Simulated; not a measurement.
**CrCuO2 (R-3m): the equilibrium volume**

At what volume is CrCuO2 (R-3m) free of pressure?

Method: DFT r²SCAN, scalar-relativistic, plane waves, PAW (the target; the first runs use scalar-relativistic PBE).

1 further run of the same task is left out (it didn't finish). Runs told in other sessions of the task aren't counted.

## Step 1: The system as given

It takes space group R-3m (No. 166, trigonal). Conventional cell: a = 2.983 Å, b = 2.983 Å, c = 17.157 Å, α = 90.00°, β = 90.00°, γ = 120.00°. Around Cr (site symmetry -3m) lie 6 O at 2.00 Å. Around Cu (site symmetry -3m) lie 2 O at 1.85 Å. Around O (site symmetry 3m) lie 1 Cu at 1.85 Å and 3 Cr at 2.00 Å.

As a file:

```
CELL_PARAMETERS angstrom
1.49164 0.86120 5.71894
-1.49164 0.86120 5.71894
0.00000 -1.72240 5.71894
ATOMIC_POSITIONS crystal
Cr 0.50000 0.50000 0.50000
Cu 0.00000 0.00000 0.00000
O 0.10792 0.10792 0.10792
O 0.89208 0.89208 0.89208
```

The moments start at Cr 4.00; Cu 1.00 μB.

## Step 2: Relaxing cell and atoms (PBE, 8×8×8 mesh)

File input.yaml:

```yaml
crystal:
  lattice:
    - [1.4916392529, 0.8611983243, 5.7189370162]
    - [-1.4916392529, 0.8611983243, 5.7189370162]
    - [0.0, -1.7223966484, 5.7189370162]
  atoms:
    - { symbol: Cr, position: [0.5, 0.5, 0.5], spin: 4.0 }
    - { symbol: Cu, position: [0.0, 0.0, 0.0], spin: 1.0 }
    - { symbol: O, position: [0.10792, 0.10792, 0.10792] }
    - { symbol: O, position: [0.89208, 0.89208, 0.89208] }
basis:
  ecutwfc: 420
  ecutrho_ratio: 4
kpoints:
  mp_grid: { grid: [8, 8, 8] }
hamiltonian:
  xc: pbe
scf:
  occupations: { method: gaussian, width: 0.05 }
output:
  forces: true
  stress: true
  eigenvalues: true
  populations: true
magnetization:
  spin_polarized: true
relax:
  f_tol: 0.03
  max_steps: 60
  cell: { stress_tol: 0.3 }
```

Launch:

```bash
dft run input.yaml --threads 4 --pin off --max-ram 7168MiB --backend cpu --events-out ev --progress --plain --runs-dir out
```

Log:

```text
Warning: RAYON_NUM_THREADS=4 ignored (pool sized by the plan → 4); use --threads N
basis.fft_grid_basis auto: the FFT boxes are laid along the combinations [[1, 0, -1], [0, 1, -1], [0, 0, 1]] of the cell's own vectors, 2.983, 2.983 and 5.973 Å long. The dense box has 20×20×40 points. Along the cell's own vectors, as sized, it would have 40×40×40, 4.00 times as many. Of the 12 symmetry operations that the crystal satisfies within crystal.symmetry.tolerance (time reversal apart; of a slab, those that keep its plane) the dense box along the cell's own vectors carries 12, and the one as laid loses 8 of those. basis.fft_grid_basis: typed keeps the cell's own vectors: state it where this run's energies or levels are differenced outside the engine with another run's, or held beside a run that keeps those vectors.
Engine: dft, aarch64-unknown-linux-gnu
Pseudopotentials: kind: paw
Pseudopotential: Cr, paw, valence charge 14, recommended cutoff 420 eV (normal), Cr.paw
Pseudopotential: Cu, paw, valence charge 19, recommended cutoff 420 eV (normal), Cu.paw
Pseudopotential: O, paw, valence charge 6, recommended cutoff 420 eV (normal), O.paw
Functional definition: PBE
  parameter kappa = 0.804
  parameter beta = 0.06672455060314922
  exchange = pbe_x(kappa = kappa, mu = beta*pi^2/3)
  correlation = pbe_c(beta = beta)
Crystal: 4 atoms, lattice volume = 44.079 Å³
Basis set: ecut = 420 eV, 817 PW (Γ), FFT grids on a1−a3, a2−a3, a3, exchange–correlation on 40×40×80 points (8 copies of the dense FFT grid, shifted against one another)
Bands: 30, of which v1, the nominal top of the filled ones, is band 23 counted from 1 (22 counted from 0)
Symmetry: 12 space group operations
Space group: R-3m (ITA 166), of the structure as read, at distance tolerance 3.5e-5 Å
Magnetic group: BNS 166.97 (UNI 1327), of the structure as read, at distance tolerance 3.5e-5 Å
k-points: 65 of 512
Non-local potential: Cr, projectors of the file, l = 0: 3, l = 1: 2, l = 2: 3, l = 3: 1
Non-local potential: Cu, projectors of the file, l = 0: 3, l = 1: 2, l = 2: 3, l = 3: 1
Non-local potential: O, projectors of the file, l = 0: 2, l = 1: 2, l = 2: 1
PAW form: soft (Blöchl's): semilocal exchange-correlation on the pseudo side does not see the compensation charge
PAW one-centre angular grid: Cr, 590 points (default); XC on 64 Gauss nodes
PAW one-centre angular grid: Cu, 590 points (default); XC on 64 Gauss nodes
PAW one-centre angular grid: O, 110 points (default); XC on 64 Gauss nodes
Initial density: superposition of atomic densities (chi_scale 0.1, normalization cell, long waves kept (reshape's long-wave potential 0.32 eV rms))
Starting moments: Σ|m| = 5 μB on 2 of 4 sites
Initial wavefunctions: pseudopotential atomic-orbital guess
Functional: x = pbe(κ = 0.804, μ = 0.2195149727645171), c = pbe(β = 0.06672455060314922)
iter 1 solved again at ethr=2.15e-3 eV; its pass at ethr=3.10e-3 eV (dr2=9.66e-1 eV) is discarded
SCF iter   1: F=—  HF=-11138.025565 eV  |F-HF|=—  |Δ(HF+E_count)|=         —  Δρ=5.07e-2 (↑5.07e-2 ↓3.69e-2)  dr2=9.68e-1  dr2_m=4.79e-1  M=3.000 μB ∫|m|=3.514 μB  β_m=0.30  ethr=2.15e-3  ⟨swp⟩=1.0  Hψ=18048  notcnv=0
Mixer restart at iter 1: flushing history
preconditioner: auto → none  [insulator: Δε(μ)=0.793 eV  Ē_g=11.520 eV  σ=0.050 eV  W_gap=1.00  n_scr=16 (ndim 8)  ℏωp=30.1 eV  f_vac=0.000  D(μ)=0.00/eV (n_scr^D=0)  ε∞_Penn≈7.8]
SCF iter   2: F=—  HF=-11138.214736 eV  |F-HF|=—  |Δ(HF+E_count)|=   1.89e-1  Δρ=4.18e-2 (↑4.18e-2 ↓2.82e-2)  dr2=5.19e-1  dr2_m=2.22e-1  M=3.000 μB ∫|m|=3.487 μB  β_m=0.34  ethr=2.15e-3  ⟨swp⟩=2.9  Hψ=6134  notcnv=0  defer=10
SCF iter   3: F=—  HF=-11138.374137 eV  |F-HF|=—  |Δ(HF+E_count)|=   1.59e-1  Δρ=2.70e-2 (↑2.70e-2 ↓1.96e-2)  dr2=3.59e-1  dr2_m=1.06e-1  M=3.000 μB ∫|m|=3.352 μB  β_m=0.30  ethr=1.15e-3  ⟨swp⟩=2.2  Hψ=7031  notcnv=0  defer=233
SCF iter   4: F=—  HF=-11138.475917 eV  |F-HF|=—  |Δ(HF+E_count)|=   1.02e-1  Δρ=8.67e-3 (↑8.67e-3 ↓8.46e-3)  dr2=1.84e-2  dr2_m=2.03e-2  M=3.000 μB ∫|m|=3.218 μB  β_m=0.37  ethr=7.97e-4  ⟨swp⟩=2.0  Hψ=6442  notcnv=0  defer=236
SCF iter   5: F=—  HF=-11138.507122 eV  |F-HF|=—  |Δ(HF+E_count)|=         —  Δρ=6.89e-3 (↑5.37e-3 ↓6.89e-3)  dr2=1.53e-3  dr2_m=1.48e-2  M=3.000 μB ∫|m|=3.127 μB  β_m=0.37  ethr=4.10e-5  ⟨swp⟩=2.8  Hψ=7908  notcnv=0  defer=237
Mixer restart at iter 5: flushing history
SCF iter   6: F=—  HF=-11138.508944 eV  |F-HF|=—  |Δ(HF+E_count)|=   1.82e-3  Δρ=4.69e-3 (↑4.55e-3 ↓4.69e-3)  dr2=5.29e-4  dr2_m=8.40e-3  M=3.000 μB ∫|m|=3.106 μB  β_m=0.68  ethr=3.39e-6  ⟨swp⟩=2.1  Hψ=5548  notcnv=0  defer=237
SCF iter   7: F=—  HF=-11138.514315 eV  |F-HF|=—  |Δ(HF+E_count)|=   5.37e-3  Δρ=3.10e-3 (↑3.10e-3 ↓3.00e-3)  dr2=1.48e-2  dr2_m=3.04e-4  M=3.000 μB ∫|m|=3.063 μB  β_m=0.50  ethr=1.18e-6  ⟨swp⟩=2.9  Hψ=7898  notcnv=0  defer=237
SCF iter   8: F=—  HF=-11138.511940 eV  |F-HF|=—  |Δ(HF+E_count)|=   2.38e-3  Δρ=7.50e-4 (↑7.50e-4 ↓2.37e-4)  dr2=2.74e-4  dr2_m=5.00e-5  M=3.000 μB ∫|m|=3.055 μB  β_m=0.62  ethr=1.18e-6  ⟨swp⟩=2.3  Hψ=7675  notcnv=0  defer=237
SCF iter   9: F=—  HF=-11138.512156 eV  |F-HF|=—  |Δ(HF+E_count)|=   2.16e-4  Δρ=1.06e-3 (↑8.78e-4 ↓1.06e-3)  dr2=1.20e-3  dr2_m=8.93e-6  M=3.000 μB ∫|m|=3.053 μB  β_m=0.42  ethr=6.09e-7  ⟨swp⟩=2.0  Hψ=7054  notcnv=0  defer=237  recentre
SCF iter  10: F=—  HF=-11138.511932 eV  |F-HF|=—  |Δ(HF+E_count)|=   2.24e-4  Δρ=1.44e-4 (↑1.44e-4 ↓6.06e-5)  dr2=9.11e-6  dr2_m=2.52e-6  M=3.000 μB ∫|m|=3.053 μB  β_m=0.58  ethr=6.09e-7  ⟨swp⟩=2.0  Hψ=6578  notcnv=0  defer=237
SCF iter  11: F=—  HF=-11138.511460 eV  |F-HF|=—  |Δ(HF+E_count)|=   4.72e-4  Δρ=4.45e-5 (↑4.45e-5 ↓3.88e-5)  dr2=8.44e-7  dr2_m=4.93e-7  M=3.000 μB ∫|m|=3.053 μB  β_m=0.63  ethr=2.02e-8  ⟨swp⟩=2.0  Hψ=5749  notcnv=0  defer=237
SCF iter  12: F=—  HF=-11138.511461 eV  |F-HF|=—  |Δ(HF+E_count)|=   2.43e-7  Δρ=2.61e-5 (↑2.61e-5 ↓2.27e-5)  dr2=5.19e-7  dr2_m=1.58e-7  M=3.000 μB ∫|m|=3.053 μB  β_m=0.59  ethr=1.88e-9  ⟨swp⟩=2.0  Hψ=5916  notcnv=0  defer=237
SCF iter  13: F=—  HF=-11138.511461 eV  |F-HF|=—  |Δ(HF+E_count)|=   5.96e-8  Δρ=1.08e-5 (↑6.41e-6 ↓1.08e-5)  dr2=2.68e-8  dr2_m=2.18e-8  M=3.000 μB ∫|m|=3.053 μB  β_m=0.70  ethr=1.15e-9  ⟨swp⟩=2.0  Hψ=5492  notcnv=0  defer=237
SCF iter  14: F=-11138.511461 eV  HF=-11138.511461 eV  |F-HF|=3.98e-10  |Δ(HF+E_count)|=   5.10e-9  Δρ=2.08e-6 (↑2.08e-6 ↓1.91e-6)  dr2=1.06e-9  dr2_m=1.41e-9  M=3.000 μB ∫|m|=3.053 μB  ethr=5.95e-11  ⟨swp⟩=6.4  Hψ=14455  notcnv=0
SCF 1 converged in 14 iterations: F = -11138.511461 eV  dr2 = 1.06e-9
relax step   1: F+E_penalty+E_count = -11138.51146065 eV  Δ(F+E_penalty+E_count) = +0.000e0 eV  max|allowed force component| = 5.521e-2 eV/Å  Δτ_max = 0.0000 Å  P = +2.237 GPa  Ω = 44.079 Å³  (14 SCF iters, dr2 threshold 1.00e-7 eV, accepted)
[... 16 lines left out ...]
relax step   2: F+E_penalty+E_count = -11138.51568189 eV  Δ(F+E_penalty+E_count) = -4.221e-3 eV  max|allowed force component| = 1.383e-2 eV/Å  Δτ_max = 0.0076 Å  P = +0.826 GPa  Ω = 44.561 Å³  energy of the carried Pulay correction = -1.881e-3 eV  (8 SCF iters, dr2 threshold 4.00e-7 eV, accepted)
[... 13 lines left out ...]
relax step   3: F+E_penalty+E_count = -11138.51541798 eV  Δ(F+E_penalty+E_count) = +2.639e-4 eV  max|allowed force component| = 1.868e-3 eV/Å  Δτ_max = 0.0007 Å  P = +0.032 GPa  Ω = 44.784 Å³  energy of the carried Pulay correction = -2.745e-3 eV  (8 SCF iters, dr2 threshold 4.00e-7 eV, accepted)
[... 13 lines left out ...]
relax step   4: F+E_penalty+E_count = -11138.51853594 eV  Δ(F+E_penalty+E_count) = -3.118e-3 eV  max|allowed force component| = 1.970e-3 eV/Å  Δτ_max = 0.0000 Å  P = +0.147 GPa  Ω = 44.784 Å³  stress off target by 1.75e-1 GPa  SCF on the basis re-selected at this cell (its energy is not comparable with the rows above)  (8 SCF iters)
basis re-selected at this cell: Δ(F+E_penalty+E_count) = -3.118e-3 eV, ΔP = +0.114 GPa vs the last step (what re-selecting the basis moved, of the pressure what is left beyond the Pulay correction that the steps carried, after the strain that the cell walked since its last selection, with what the two solves' SCF thresholds leave and, on support functions, any second-order correction that the steps lacked; it is no measure of the basis error at this ecutwfc). The dense FFT grid was sized anew with the basis: this SCF ran on 24×24×40 points, the steps before it on 20×20×40, so part of this shift can come from that change (see relax.cell in the input reference). This SCF's stress stands 1.75e-1 GPa from its target on what of the cell is left free (relax.cell.stress_tol is 3.00e-1 GPa) and its largest allowed force component is 1.97e-3 eV/Å (relax.f_tol is 3.00e-2 eV/Å): within both
SCF converged after 8 iterations
Magnetization: 3.0000 μB (24.0000 up, 21.0000 down)
Absolute magnetization: 3.0703 μB (∫|ρ↑−ρ↓|, with the PAW one-centre terms)
Spin contamination: 0.0221 ħ² per cell (⟨S²⟩ above its minimum at these occupations)
Per-site moments (μB) at R_I (Å): [(2.423053454537812, 0.8266161882817805), (0.007293253288970518, 0.7653304614978128), (0.0014161935649147034, 0.7653304614978128), (0.0014161935649147804, 0.7653304614978144)]
Free energy (F): -11138.518536 eV
Harris-Foulkes:  -11138.518536 eV  (|F-HF|=6.97e-10)
Internal energy: -11138.518536 eV  (E = F + TS)
E sigma→0 (E₀):  -11138.518536 eV
Fermi energy:    12.020673 eV
--- Per-component energies (eV) ---
  E_band       = -686.156318
  E_kinetic    = 988.998502
  E_local      = -6978.778895  (includes V_loc(G=0)·N_el)
  E_nonlocal   = 571.867664
  E_hartree    = 2989.067663
  E_xc         = -373.549629
  E_vxc        = -477.657148  (∫ρ·V_xc dr)
  E_paw        = -3178.472312  (= ΣΔE_a)
  E_vpaw       = -768.727335  (= ΣTr[D̂ρ^β])
  E_aug_tail   = 0.005426  (compensation charges beyond the density's cutoff)
  E_ewald      = -5157.656956
  E_smearing   = -0.000000  (= −TS)
  E_closure    = 0.000000  (closes the sum)
  Σ components = -11138.518536   (vs F -11138.518536, Δ=0.00e0)
--- Forces (eV/Å), atoms counted from 1 ---
  atom   1  Cr    -0.00000000    -0.00000000     0.00000000
  atom   2  Cu    -0.00000000     0.00000000     0.00000000
  atom   3  O      0.00000000     0.00000000     0.00196968
  atom   4  O     -0.00000000    -0.00000000    -0.00196968
  max |Σ_I F_I| component: 9.25e-18 eV/Å
--- Stress (GPa, compression-positive) ---
        0.174774       0.000000       0.000000
        0.000000       0.174774      -0.000000
        0.000000      -0.000000       0.090373
  P = ⅓ Tr σ = 0.1466 GPa (1.466 kbar)
--- Band table (eV; the first three rows and the last of 130) ---
  k-point 0 ↑: bands = ["-100.5441", "-61.5427", "-58.1055", "-57.8435", "-57.8435", "-32.8856", "-32.8338", "-32.8338", "-8.7282", "-7.2462", "3.3281", "5.6684", "5.6684", "7.4696", "7.5784", "8.6151", "8.6151", "9.3405", "9.3405", "9.5737", "9.5737", "10.2800", "10.2800", "10.6820", "13.4785", "14.2994", "14.2994", "17.8810", "19.7961", "23.9480"]
[... 3 lines left out ...]
--- Relaxed structure (3 steps of the walk, 3 accepted, 1 SCFs on fresh bases) ---
  F+E_penalty+E_count = -11138.51853594 eV   max|allowed force component| = 1.970e-3 eV/Å   (the final SCF, on the basis selected at the relaxed cell)
  cell:  # Å, volume = 44.7837 Å³
    - [1.5053652716321755, 0.8691230448388022, 5.704872688940053]
    - [-1.5053652716321755, 0.8691230448388022, 5.704872688940053]
    - [4.157350952297637e-34, -1.7382460895778507, 5.704872688955251]
  atoms:
    - { symbol: Cr, position: [0.49999999999999994, 0.49999999999999994, 0.5000000000000001] }
    - { symbol: Cu, position: [-1.5798422116725485e-21, -1.5798422116725203e-21, -1.5798422116497575e-21] }
    - { symbol: O, position: [0.1084071269415772, 0.1084071269415772, 0.10840712694157721] }
    - { symbol: O, position: [0.8915928730584227, 0.8915928730584227, 0.8915928730584228] }
--- Löwdin populations: 4 sites ---
  site symbol       q [e]    m [muB]
     0     Cr     12.8068     2.8702
     1     Cu     18.4264     0.0499
     2      O      6.7907     0.0167
     3      O      6.7907     0.0167
  spilling = 0.004123 (of n_electrons = 45.000000)
```

Run time: 12 s. Hardware: 4 threads of Arm Neoverse V2, shared host; peak memory 0.48 GiB.

How the relaxation went:

| step | energy from step 1 (meV/atom) | largest force component (eV/Å) | pressure (GPa) | volume (Å³/atom) |
| --- | --- | --- | --- | --- |
| 1 | 0.0 | 0.055 | 2.24 | 11.020 |
| 2 | -1.1 | 0.014 | 0.83 | 11.140 |
| 3 | -1.0 | 0.002 | 0.03 | 11.196 |
| 4 | -1.8 | 0.002 | 0.15 | 11.196 |

Step 1 is the start. Step 4 repeats the geometry before it on a plane-wave basis chosen anew for the final cell, which shifts the energy by -0.8 meV/atom. The run keeps the 12 symmetry operations that it found, so it can't reach a distortion that breaks them.

Read off: volume 11.196 Å³/atom, pressure 0.15 GPa, gap on the mesh 1.20 eV, spin moments in the atoms' spheres Cr 2.42 μB.

(Part 1 of 4 ends here.)
